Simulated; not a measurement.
## Fe₂C: levels along high-symmetry lines

```xyz
6
Lattice="4.2710 0.0000 0.0000 0.0000 4.7220 0.0000 0.0000 0.0000 2.8350" Properties=species:S:1:pos:R:3 pbc="T T T"
Fe    1.0803    3.1106    0.0000
Fe    3.1907    1.6114    0.0000
Fe    1.0552    0.7496    1.4175
Fe    3.2158    3.9724    1.4175
C     0.0000    0.0000    0.0000
C     2.1355    2.3610    1.4175
```

Atoms are numbered in the order listed.

The cell is COD entry 1543664, which may be a prediction rather than a measurement; nothing was relaxed.

Other magnetic orders may lie lower; this is the state that the run reached.

Computed with an electronic-structure code, DFT, PBE, all-electron LAPW, scalar-relativistic.

Numerical set-up: a Γ-centred 7×6×10 k mesh, Fermi–Dirac smearing of 0.08 eV, basis error target 1 meV/atom, spin-polarised from start moments Fe1 3, Fe2 3, Fe3 3, Fe4 3 μB, ending with a cell moment of 6.50 μB.

Points in fractions of the reciprocal vectors of this cell: Γ (0, 0, 0), X (0.5, 0, 0), S (0.5, 0.5, 0), Y (0, 0.5, 0), Z (0, 0, 0.5), U (0.5, 0, 0.5), R (0.5, 0.5, 0.5), T (0, 0.5, 0.5). The path joins them by straight lines in the order Γ–X–S–Y–Γ–Z–U–R–T; legs that retrace an earlier one aren't tabulated. Energies are in eV from the Fermi level.

(1) Metal or insulator at this level of theory?

(2) Tabulate bands 32 to 39 of the spin-down channel, counted from the lowest band of the run, along the path.

## Answers

(1) No gap opens: metallic or semimetallic.

(2) 
| k (1/Å) | point | band 32 | band 33 | band 34 | band 35 | band 36 | band 37 | band 38 | band 39 |
| --- | --- | --- | --- | --- | --- | --- | --- | --- | --- |
| 0.00 | Γ | -0.94 | -0.90 | -0.86 | -0.78 | -0.57 | 0.04 | 0.73 | 0.91 |
| 0.18 |  | -0.94 | -0.90 | -0.67 | -0.63 | -0.63 | 0.16 | 0.51 | 0.94 |
| 0.37 |  | -0.86 | -0.74 | -0.54 | -0.39 | -0.37 | 0.08 | 0.34 | 0.94 |
| 0.55 |  | -0.84 | -0.82 | -0.43 | -0.16 | -0.15 | -0.05 | 0.40 | 0.92 |
| 0.74 | X | -0.85 | -0.76 | -0.76 | -0.07 | -0.07 | 0.25 | 0.25 | 0.86 |
| 0.90 |  | -0.92 | -0.77 | -0.77 | -0.06 | -0.06 | 0.25 | 0.25 | 0.81 |
| 1.07 |  | -1.08 | -0.79 | -0.79 | -0.02 | -0.02 | 0.24 | 0.24 | 0.74 |
| 1.23 |  | -1.21 | -0.82 | -0.82 | 0.05 | 0.05 | 0.23 | 0.23 | 0.60 |
| 1.40 | S | -1.25 | -0.84 | -0.84 | 0.10 | 0.10 | 0.23 | 0.23 | 0.52 |
| 1.58 |  | -1.22 | -0.78 | -0.78 | 0.00 | 0.00 | 0.19 | 0.19 | 0.58 |
| 1.77 |  | -1.15 | -0.63 | -0.63 | -0.18 | -0.18 | 0.14 | 0.14 | 0.63 |
| 1.95 |  | -1.10 | -0.48 | -0.48 | -0.28 | -0.28 | 0.11 | 0.11 | 0.60 |
| 2.14 | Y | -1.08 | -0.46 | -0.46 | -0.26 | -0.26 | 0.09 | 0.09 | 0.56 |
| 2.30 |  | -0.99 | -0.66 | -0.57 | -0.40 | -0.16 | 0.10 | 0.36 | 0.58 |
| 2.47 |  | -0.88 | -0.88 | -0.78 | -0.54 | -0.37 | 0.39 | 0.49 | 0.68 |
| 2.64 |  | -0.90 | -0.90 | -0.81 | -0.78 | -0.53 | 0.13 | 0.72 | 0.83 |
| 2.80 | Γ | -0.94 | -0.90 | -0.86 | -0.78 | -0.57 | 0.04 | 0.73 | 0.91 |
| 3.08 |  | -1.20 | -0.84 | -0.63 | -0.58 | -0.43 | 0.23 | 0.63 | 0.85 |
| 3.36 |  | -1.56 | -0.56 | -0.20 | -0.17 | -0.16 | 0.45 | 0.57 | 0.76 |
| 3.63 |  | -1.73 | -0.02 | 0.13 | 0.23 | 0.34 | 0.63 | 0.66 | 0.80 |
| 3.91 | Z | -1.81 | 0.37 | 0.37 | 0.58 | 0.58 | 0.74 | 0.74 | 0.74 |
| 4.09 |  | -1.82 | 0.20 | 0.20 | 0.55 | 0.55 | 0.66 | 0.66 | 0.79 |
| 4.28 |  | -1.84 | -0.07 | -0.07 | 0.19 | 0.19 | 0.67 | 0.67 | 0.89 |
| 4.46 |  | -1.85 | -0.32 | -0.32 | -0.13 | -0.13 | 0.68 | 0.68 | 0.86 |
| 4.65 | U | -1.75 | -0.42 | -0.42 | -0.29 | -0.29 | 0.71 | 0.71 | 0.79 |
| 4.81 |  | -1.44 | -0.77 | -0.77 | 0.06 | 0.06 | 0.70 | 0.70 | 0.76 |
| 4.98 |  | -1.10 | -1.02 | -1.02 | 0.39 | 0.39 | 0.64 | 0.64 | 0.69 |
| 5.14 |  | -1.13 | -0.71 | -0.71 | 0.50 | 0.50 | 0.56 | 0.56 | 0.65 |
| 5.31 | R | -1.09 | -0.57 | -0.57 | 0.41 | 0.41 | 0.54 | 0.54 | 0.68 |
| 5.49 |  | -1.30 | -0.33 | -0.33 | 0.40 | 0.40 | 0.66 | 0.66 | 0.71 |
| 5.68 |  | -1.58 | 0.05 | 0.05 | 0.42 | 0.42 | 0.78 | 0.78 | 0.89 |
| 5.86 |  | -1.79 | 0.40 | 0.40 | 0.42 | 0.42 | 0.89 | 0.89 | 1.08 |
| 6.05 | T | -1.87 | 0.42 | 0.42 | 0.54 | 0.54 | 0.99 | 0.99 | 1.17 |

Run time: the run behind this (6 atoms in its input) took 2.1 min on 2 threads (processor not recorded). The program was a development build.
